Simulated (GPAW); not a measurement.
Runs of GPAW 26.7.0 on Ru. It takes space group P6_3/mmc (No. 194, hexagonal). Conventional cell: a = 2.706 Å, b = 2.706 Å, c = 4.282 Å, α = 90.00°, β = 90.00°, γ = 120.00°. Around Ru (site symmetry -6m2) lie 12 Ru at 2.65 to 2.71 Å. 

```csv
task,level,potentials or basis,spin,cell,k mesh,optimizer,fmax,max steps,target pressure,band path,gap on the mesh (eV),pressure (GPa),relaxed volume (Å³/atom)
relaxation of cell and atoms,RPBE+D3(BJ),"the program's PAW data sets (release 1.2.1) made for this functional, pw",off,relaxed,11 × 11 × 6,FIRE,0.02 eV/Å,60,-,-,none,0.0,(a)
relaxation of cell and atoms,revPBE+D4,"the program's PAW data sets (release 1.2.1) made for this functional, pw",off,relaxed to 5 GPa,8 × 8 × 5,FIRE,0.05 eV/Å,100,5 GPa,-,none,5.3,-
relaxation of cell and atoms,RPBE+D4,"the program's PAW data sets (release 1.2.1) made for this functional, pw",off,relaxed to -1 GPa,11 × 11 × 6,BFGS,0.01 eV/Å,60,-1 GPa,-,none,-1.0,-
band structure,LDA,"the program's PAW data sets (release 1.2.1) made for this functional, pw","SOC, no magnetisation",as given,8 × 8 × 5,-,-,-,-,"GMKGALHA,LM,KH",-,-14.3,-
relaxation of cell and atoms,BP86,"PAW data sets generated in the run's folder for this functional, pw",off,relaxed to -2 GPa,8 × 8 × 5,BFGS,0.05 eV/Å,60,-2 GPa,-,none,-1.9,-
relaxation of cell and atoms,revPBE+D3(BJ),"the program's PAW data sets (release 1.2.1) made for this functional, pw",off,relaxed to 1 GPa,11 × 11 × 6,FIRE,0.05 eV/Å,100,1 GPa,-,none,1.2,-
relaxation of cell and atoms,PBEsol+D3,"PAW data sets generated in the run's folder for this functional, pw",off,relaxed to 1 GPa,8 × 8 × 5,FIRE,0.02 eV/Å,40,1 GPa,-,none,1.1,-
relaxation of cell and atoms,LDA,"the program's PAW data sets (release 1.2.1) made for this functional, pw",off,relaxed,8 × 8 × 5,LBFGS,0.02 eV/Å,60,-,-,none,0.0,13.00
```

Alike in all rows: cutoff (eV) 600; smearing fermi-dirac 0.05 eV.

Problem. Fill in the values left out.

Solution. (a) 12.35.

Caveats: the real-space grid changes only in steps as the cell moves (some runs); pairwise dispersion overbinds metals, which lowers pressure and volume (some runs); spin-orbit coupling was added after a scalar SCF, so levels and gaps hold it while energy, forces, pressure and moments don't (some runs); this program's spin-orbit splittings come out too wide for heavy elements (some runs).

A k mesh can miss the band edges, and rows without SOC leave out spin-orbit coupling on Ru.

A gap of «none» marks a metal or a gap under the smearing width.

Runs at the PBE level aren't shown here.

Time and hardware: 8 timed runs behind this (inputs of 2 atoms) needed 33 s to 5.7 min of wall time each (median 76 s), on one thread of various Arm Neoverse and Intel Xeon processors. For example: LDA band structure, 33 s; BP86 cell relaxation, 54 s; RPBE+D4 cell relaxation, 74 s; revPBE+D4 cell relaxation, 78 s; revPBE+D3(BJ) cell relaxation, 1.8 min; RPBE+D3(BJ) cell relaxation, 5.7 min. The times give a sense of scale, and aren't a controlled comparison. The hosts were shared with other jobs.
